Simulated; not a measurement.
Runs of the program on ScAs. It takes space group Fm-3m (No. 225, cubic). Conventional cell: a = 5.464 Å, b = 5.464 Å, c = 5.464 Å, α = 90.00°, β = 90.00°, γ = 90.00°. As (site symmetry m-3m) has 6 Sc at 2.73 Å as nearest neighbours. Around Sc (site symmetry m-3m) lie 6 As at 2.73 Å.

```csv
task,level,cell,k mesh,smearing,q mesh,points for each segment of the path,atoms under strain,gap on the mesh (eV),pressure (GPa),relaxed volume (Å³/atom)
phonons,PBEsol,as given,6 × 6 × 6,fermi-dirac 0.05 eV,2 × 2 × 2,8,-,none,-,-
single point,PBE,as given,8 × 8 × 8,gaussian 0.03 eV,-,-,-,none,1.0,-
phonons,PBE,as given,6 × 6 × 6,fermi-dirac 0.05 eV,2 × 2 × 2,8,-,none,-,-
elastic constants,PBEsol,as given,6 × 6 × 6,fermi-dirac 0.05 eV,-,-,relaxed,none,-2.5,-
relaxation of cell and atoms,BLYP+D4,relaxed,8 × 8 × 8,fermi-dirac 0.05 eV,-,-,-,-,0.0,20.15
single point,PBE,as given,8 × 8 × 8,gaussian 0.029 eV,-,-,-,none,1.0,-
single point,LDA,as given,8 × 8 × 8,gaussian 0.1 eV,-,-,-,none,-5.3,-
phonons,LDA,as given,6 × 6 × 6,fermi-dirac 0.05 eV,2 × 2 × 2,8,-,none,-,-
elastic constants,LDA,as given,6 × 6 × 6,fermi-dirac 0.05 eV,-,-,relaxed,none,-5.3,-
relaxation of cell and atoms,BLYP+D3(BJ),relaxed,8 × 8 × 8,fermi-dirac 0.05 eV,-,-,-,-,0.0,19.55
single point,RPBE,as given,8 × 8 × 8,gaussian 0.1 eV,-,-,-,none,(a),-
```

Alike in all rows: potentials or basis built-in PAW; no spin polarisation; cutoff (eV) 420.

**Question.** Fill in the values left out.

**Answer.** (a) 3.4.

Caveats: the PAW data sets come from PBE, with cores solved anew for the run's functional, which leaves a small shift of forces and pressure (some runs); elastic constants of metals need much finer meshes, so these are rough (some runs); the plane-wave basis is chosen anew once the cell has moved, so the energies of steps on either side of that aren't comparable (some runs); the cell is more than 3 GPa from zero pressure, which shifts response properties (some runs).

A k mesh can miss the band edges, and the runs leave out spin-orbit coupling on As.

A gap of «none» marks a metal or a gap under the smearing width.

Run times: 11 timed runs behind this took 0.79 to 16 s of wall time each (median 3.2 s), on 2 threads of AMD EPYC 9R14 (Zen 4) or Intel Xeon Platinum 8259CL (Skylake/Cascade Lake). For example: PBE single point (2 runs, 2 atoms), 0.79 s each; RPBE single point (2 atoms), 1.6 s; BLYP+D4 cell relaxation (2 atoms), 3.2 s; BLYP+D3(BJ) cell relaxation (2 atoms), 3.4 s; PBEsol phonon run, 9.4 s; PBE phonon run, 16 s. Launch command: `dft run input.yaml --threads 2 --pin off --max-ram 5632MiB --backend cpu --events-out ev --progress --plain --runs-dir out`. The times give a sense of scale, and aren't a controlled comparison. The hosts were shared, and the program was a development build.
